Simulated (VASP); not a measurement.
Input of a VASP 6.6.1 run:

run.py

```python
from ase.calculators.vasp import Vasp
from ase.dft.dos import DOS
from ase.io import read

atoms = read('Te2Pd.cif')
calc = Vasp(
    directory='calc',
    xc='pbesol',
    pp='PBE',
    setups='recommended',
    pp_version='54',
    prec='Accurate',
    encut=520,
    ediff=1e-07,
    ismear=-1,
    sigma=0.1,
    lreal=False,
    lasph=True,
    nelm=100,
    algo='Normal',
    isif=2,
    lwave=False,
    lcharg=False,
    lmaxmix=4,
    ivdw=12,
    lorbit=11,
    kpts=[8, 8, 5],
    gamma=True,
)
atoms.calc = calc

print('energy (eV):', atoms.get_potential_energy())
print('free energy (eV):', atoms.get_potential_energy(force_consistent=True))
print('forces (eV/A):')
print(atoms.get_forces())
print('stress (eV/A^3, Voigt):', atoms.get_stress())
print('Fermi level (eV):', calc.get_fermi_level())
dos = DOS(calc, width=0.2, window=(-10, 10), npts=301)
print('E - E_F (eV), DOS (1/eV)')
for e, g in zip(dos.get_energies(), dos.get_dos()):
    print(f'{e:8.3f} {g:10.4f}')
```

Contents of Te2Pd.cif:

```cif
data_Te2Pd
_cell_length_a 3.74715467
_cell_length_b 3.74715467
_cell_length_c 4.75874254
_cell_angle_alpha 90.00000000
_cell_angle_beta 90.00000000
_cell_angle_gamma 120.00000000
_space_group_name_H-M_alt 'P1'
_space_group_name_Hall 'P 1'
_space_group_IT_number 1
loop_
_space_group_symop_operation_xyz
'x,y,z'
loop_
_atom_site_label
_atom_site_type_symbol
_atom_site_symmetry_multiplicity
_atom_site_Wyckoff_symbol
_atom_site_fract_x
_atom_site_fract_y
_atom_site_fract_z
_atom_site_occupancy
Te1 Te 1 a 0.6666666667 0.3333333333 0.7500000000 1
Te2 Te 1 a 0.3333333333 0.6666666667 0.2500000000 1
Pd1 Pd 1 a 0.0000000000 0.0000000000 0.0000000000 1
```

Potentials or basis: VASP PAW PBE potentials, release 54 (Te, Pd).

The run is started by

```bash
$ python run.py
```

(1) Predict the pressure.

(2) Estimate the dispersion energy per atom.

(3) Estimate the band gap on the k mesh.

Answers

(1) 36.6 GPa.

(2) -0.633 eV.

(3) none (metal or under the smearing width).

Caveat: the PAW data sets were made with another functional, which shifts forces and pressure a little; the cell's inner coordinates are idealised or old, which leaves forces on the atoms; pairwise dispersion overbinds metals, which lowers pressure and volume.

The VASP run behind this (3 atoms in its input) took 16 s of wall time on one MPI rank of Intel Xeon 6975P-C (Granite Rapids). The host was shared, so the time is rough.
